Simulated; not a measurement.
# SiO2: the effect of functional

Crystal: SiO2.

```
Si O
1.0
     5.06907    0.00000    0.00000
    -2.53454    4.38995    0.00000
     0.00000    0.00000    8.55849
Si O
4 8
Direct
  0.33333 0.66667 0.43713
  0.33333 0.66667 0.06287
  0.66667 0.33333 0.56287
  0.66667 0.33333 0.93713
  0.42126 0.00000 0.00000
  0.33333 0.66667 0.25000
  0.66667 0.33333 0.75000
  0.00000 0.57874 0.50000
  0.57874 0.57874 0.00000
  0.57874 0.00000 0.50000
  0.42126 0.42126 0.50000
  0.00000 0.42126 0.00000
```

The cell comes from a database or a generator and needn't be the stable form of this composition.

Alike in all runs:

- Program: an electronic-structure code
- Task: band structure
- Potentials or basis: all-electron LAPW, scalar-relativistic
- Cutoff: 518 eV (chosen from the basis error)
- Basis error allowed: 0.002 eV/atom
- k mesh: 6 × 6 × 3
- Occupations: fermi-dirac, width 0.05 eV
- Spin: no spin polarisation

```tsv
functional	gap on the mesh (eV)	pressure (GPa)	largest force (eV/Å)
LDA	5.41	-1.3	0.05
PBEsol	?	?	?
r2SCAN	6.21	0.1	0.03
```

**Question.** What does the run with functional PBEsol give?

**Answer.** gap on the mesh 5.63 eV; pressure 2.0 GPa; largest force 0.14 eV/Å.

A k mesh can miss the band edges.

Wall time of the runs with 12 atoms in the input: PBEsol band structure, 32 s; r2SCAN band structure, 33 s; LDA band structure, 34 s. They ran on 8 threads of AMD EPYC 9R45 (Zen 5). The times give a sense of scale, and aren't a controlled comparison. The hosts were shared with other jobs. The program was a development build.
